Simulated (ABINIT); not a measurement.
Runs of ABINIT 10.8.3 (patched build) on ZrPbO3. It takes space group Pm-3m (No. 221, cubic). The conventional cell has a = 4.209 Å, b = 4.209 Å, c = 4.209 Å, α = 90.00°, β = 90.00°, γ = 90.00°. Pb (site symmetry m-3m) is surrounded by 12 O at 2.98 Å. Zr (site symmetry m-3m) has 6 O at 2.10 Å as nearest neighbours. O (site symmetry 4/mmm) is surrounded by 2 Zr at 2.10 Å. The cell is a database's computed one.

| task | level | potentials or basis | cell | k mesh | cutoff (eV) | smearing | cutoff smearing ecutsm (Ha) | k points of the masses | bands of the masses | bands in the sums | broadening (eV) | mesh quality | gap on the mesh (eV) | pressure (GPa) |
| --- | --- | --- | --- | --- | --- | --- | --- | --- | --- | --- | --- | --- | --- | --- |
| effective masses | LDA | PseudoDojo NC SR LDA v0.4.1 standard | cell relaxed at zero pressure by an earlier run | 4 × 4 × 4 | 1143 | fixed | 0.5 | [[0.5, 0.0, 0.0]] | [[22, 23]] | - | - | coarse | - | 0.0 |
| optical spectrum | PBEsol | PseudoDojo NC SR PBEsol v0.4 stringent | as given | 8 × 8 × 8, shifted | 1143 | fixed | - | - | - | 34 | 0.1 | not flagged | - | (b) |
| single point | LDA | PseudoDojo NC SR LDA v0.4.1 standard | as given | 4 × 4 × 4 | 952 | fermi-dirac 0.05 eV | - | - | - | - | - | not flagged | 2.17 | - |
| positron lifetime | LDA | JTH PAW LDA v2.0 | as given | 4 × 4 × 4 | 517 | fermi-dirac 0.05 eV | - | - | - | - | - | not flagged | 2.15 | - |
| single point | LDA | PseudoDojo NC SR LDA v0.4.1 standard | cell relaxed | 4 × 4 × 4 | 1143 | fermi-dirac 0.05 eV | - | - | - | - | - | not flagged | 2.37 | 0.0 |
| relaxation of cell and atoms | LDA | PseudoDojo NC SR LDA v0.4.1 standard | relaxed | 4 × 4 × 4 | 1143 | fermi-dirac 0.05 eV | 0.5 | - | - | - | - | not flagged | 2.37 | 0.0 |
| single point | PBEsol | PseudoDojo NC SR PBEsol v0.4 stringent | as given | 4 × 4 × 4 | 1143 | fermi-dirac 0.05 eV | - | - | - | - | - | not flagged | 2.20 | -7.6 |
| positron lifetime | PBEsol | JTH PAW PBE v2.0 | as given | 4 × 4 × 4 | 517 | fermi-dirac 0.05 eV | - | - | - | - | - | not flagged | (a) | - |

Alike in all rows: no spin polarisation.

Q: Estimate the missing entries.

A: (a) 2.18; (b) -7.7.

Caveats: some runs use coarse meshes; spin-orbit coupling is left out, which as a rule narrows the gap of such compounds by several tenths of an eV (some runs); the PAW basis is incomplete for the positron (some runs); spectra need much finer meshes, so this one isn't converged (some runs); independent-particle spectra lack excitons (some runs); the PAW data sets were made with another functional, which shifts forces and pressure a little (some runs).

A k mesh can miss the band edges, and the runs leave out spin-orbit coupling on Pb, Zr.

The runs don't all hold the same shells in valence.

Run times: 8 timed runs behind this (inputs of 5 atoms) took 28 s to 9.1 min of wall time each (median 68 s), on one thread of various AMD EPYC, Arm Neoverse and Intel Xeon processors. For example: LDA single point (2 runs), 54 to 60 s each; PBEsol single point, 76 s; LDA cell relaxation, 6.4 min. The times give a sense of scale, and aren't a controlled comparison. The hosts were shared, so the times are rough.
